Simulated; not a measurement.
# MgCl$_{2}$: tetragonal deformation path

These are results of DFT r2SCAN, scalar-relativistic, plane waves, PAW, not measurements. The runs took a 500 eV cutoff, a Γ-centred 6×6×6 mesh and Gaussian smearing (0.05 eV). No spin polarisation. Energies are free energies at this smearing, counted from the undisturbed cell; pressure is positive in compression.

The starting cell (as given, not relaxed at this level; it stands at -1.0 GPa; this form isn't the usual structure):

```
CELL_PARAMETERS angstrom
3.93348 0.00000 0.00000
0.00000 3.93348 0.00000
0.00000 0.00000 5.66434
ATOMIC_POSITIONS crystal
Mg 0.50000 0.50000 0.00000
Cl 0.00000 0.50000 0.23497
Cl 0.50000 0.00000 0.76503
```

The cell holds layers and no dispersion correction was added, so their binding is poorly described.

At fixed volume and fractional coordinates, lengths along (0.000, 0.000, 1.000) are scaled against those across it; ρ is that ratio over its starting value.

```tsv
ρ	ΔE (meV/atom)
0.850	21.9
0.920	7.2
0.960	2.4
1.000	0.0
1.100	5.0
1.200	27.2
```

Q: Predict the pressure (GPa) at each point.

A:
```tsv
ρ	pressure (GPa)
0.850	-1.7
0.920	-1.3
0.960	-1.1
1.000	-1.0
1.100	-0.9
1.200	-1.0
```

Cost: 6 of the runs behind this (r2SCAN single point; inputs of 3 atoms) took 6.5 to 7 s of wall time each (median 6.7 s), on one thread (processor not recorded). The program was a development build.
